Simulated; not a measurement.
LiPb: a vibration from a frozen displacement

These are results of DFT PBEsol, scalar-relativistic, plane waves, PAW, not measurements. Settings: plane waves to 420 eV, k-mesh 14×14×14 (Γ-centred), Gaussian smearing 0.15 eV. Spin–orbit coupling is left out, which matters for the heavy elements here. No spin polarisation. Energies are free energies at this smearing, counted from the undisturbed cell; pressure is positive in compression.

Reference structure (as given, not relaxed at this level; it stands at -0.3 GPa, and it needn't be the usual structure):

```yaml
crystal:
  lattice:
    - [3.52200, 0.00000, 0.00000]
    - [0.00000, 3.52200, 0.00000]
    - [0.00000, 0.00000, 3.52200]
  atoms:
    - { symbol: Li, position: [0.50000, 0.50000, 0.50000] }
    - { symbol: Pb, position: [0.00000, 0.00000, 0.00000] }
```

Every Pb atom is moved by x along the Cartesian unit vector (0.577, 0.577, 0.577); the cell and all other atoms stay fixed. The cell's volume is 43.69 Å³; the moved atoms weigh 207.200 u together and the others 6.940 u. Some rows repeat others by symmetry and weren't run.

```
  x (Å)  ΔE (meV/cell) total force on the moved atoms along the move (eV/Å) pressure (GPa)
-0.5000         232.29                                                1.0742          1.3355
-0.4375         171.46                                                0.8776          0.9176
-0.3750         122.03                                                0.7081          0.5736
-0.3125          82.50                                                0.5603          0.2952
-0.2500          51.65                                                0.4294          0.0757
-0.1875          28.56                                                0.3112         -0.0901
-0.1250          12.54                                                0.2025         -0.2061
-0.0625           3.11                                                0.0998         -0.2746
 0.0000           0.00                                                0.0000         -0.2974
 0.0625           3.11                                               -0.0998         -0.2746
 0.1250          12.54                                               -0.2025         -0.2061
 0.1875          28.56                                               -0.3112         -0.0901
 0.2500          51.65                                               -0.4294          0.0757
 0.3125          82.50                                               -0.5603          0.2952
 0.3750         122.03                                               -0.7081          0.5736
 0.4375         171.46                                               -0.8776          0.9176
 0.5000         232.29                                               -1.0742          1.3355
```

**Question.** What frequency belongs to this motion?

**Answer.** The force constant is k = −dF/dx = 1.596 eV/Å², from the parabola through x = -0.0625, 0 and 0.0625. In every cell the moved atoms swing against the rest, so the mass is μ = m₁m₂/(m₁ + m₂) = 6.715 u, and ν̃ = 521.5 cm⁻¹ × √(|k|/μ) = 254 cm⁻¹. To first order in x, and within 1 %, the force on every atom lies along the move and, within each of the two groups, in proportion to the atom's mass, so this is itself a mode at the zone centre of this cell.

**Question.** How far does the harmonic law reach?

**Answer.** At x = -0.500 Å, kx²/2 = 199.53 meV against the computed 232.29 meV (+16.4 %): the well stiffens in this direction at large amplitude.

**Question.** The pressure changes with x². What does that say about the frequency under compression?

**Answer.** With E = k(V)x²/2, k ∝ V^(−2γ) and x scaling with the cell as V^(1/3), P − P0 = −∂E/∂V = (2γ − 2/3) ΔE/V. At x = 0.1250 Å, V(P − P0) = 43.69 × 0.09132 / 160.2 eV = 24.90 meV and ΔE = 12.54 meV, so γ = 1/3 + V(P − P0)/(2ΔE) = 1.33. This is the Grüneisen parameter of the motion under uniform scaling of the cell: shrinking the cell evenly by 1 % in volume raises the frequency by about 1.33 %.

In a metal these slopes depend on the k mesh and the smearing.

Run times: 9 of the runs behind this (PBEsol single point; inputs of 2 atoms) needed 3.7 to 15 s of wall time each (median 15 s), on one thread of Arm Neoverse V1. Launch command: `dft run input.yaml --threads 1 --pin off --max-ram 2560MiB --backend cpu --events-out ev --progress --plain --runs-dir out`. The hosts were shared with other jobs. The program was a development build.
